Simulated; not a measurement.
## PbO (Litharge) under changes of volume

One of the cells (19.940 Å³/atom); the others are scaled copies at fixed shape and fractional positions:

```xyz
4
Lattice="3.9900 0.0000 0.0000 0.0000 3.9900 0.0000 0.0000 0.0000 5.0100" Properties=species:S:1:pos:R:3 pbc="T T T"
Pb    1.9950    0.0000    3.8076
Pb    0.0000    1.9950    1.2024
O     1.9950    1.9950    0.0000
O     0.0000    0.0000    0.0000
```

* Program: an electronic-structure code
* Functional: LDA
* Potentials or basis: all-electron LAPW, scalar-relativistic
* Cutoff: 294 eV (chosen from the basis error)
* Basis error allowed: 0.002 eV/atom
* k mesh: 7 × 7 × 6
* Occupations: fermi-dirac, width 0.05 eV
* Spin: no spin polarisation

```csv
volume (Å³/atom),energy over the lowest point (meV/atom),pressure (GPa),gap on the mesh (eV),largest force (eV/Å)
18.744,2.03,1.9,1.29,0.239
19.142,0.00,-0.2,1.32,0.063
19.541,?,?,?,?
19.940,9.69,-3.6,1.38,0.599
20.339,20.44,-5.0,1.41,0.838
20.738,34.54,-6.3,1.43,1.058
21.136,51.64,-7.4,1.45,1.263
```

Q: What does the run at 19.541 Å³/atom give?

A: Energy over the lowest point 2.73 meV/atom; pressure -2.0 GPa; gap on the mesh 1.36 eV; largest force 0.341 eV/Å.

Worked out: A Birch-Murnaghan fit of order 3 (a polynomial in V^(-2/3)) to the other rows has its minimum at 19.11 Å³/atom with B0 = V·E''(V) = 92 GPa and B' = 4.5 at fixed shape and positions, which overstates the stiffness. It gives 2.73 meV/atom at 19.541 Å³/atom, against the run's 2.73, and -dE/dV = -2.0 GPa, against -2.0. A straight line through the other rows of the gap, of slope 1.36 eV per unit of ln V, gives 1.35 eV, against the run's 1.36.

Energies are extrapolated to zero smearing.

Caveats: spin-orbit coupling is left out, which as a rule narrows the gap of such compounds by several tenths of an eV; an odd mesh through Γ misses points on the zone boundary, where band edges often lie; forces of over 1 eV/Å show positions far from the minimum, so gaps and moduli don't describe the material at rest (some runs).

The runs don't all hold the same shells in valence.

Run times: 7 timed runs behind this (LDA single point; inputs of 4 atoms) needed 31 to 34 s of wall time each (median 33 s), on 2 threads of Arm Neoverse V2. Launch command: `dft run input.yaml --threads 2 --pin off --max-ram 8192MiB --backend cpu --events-out ev --progress --plain --runs-dir out`. The hosts were shared, and the program was a development build.
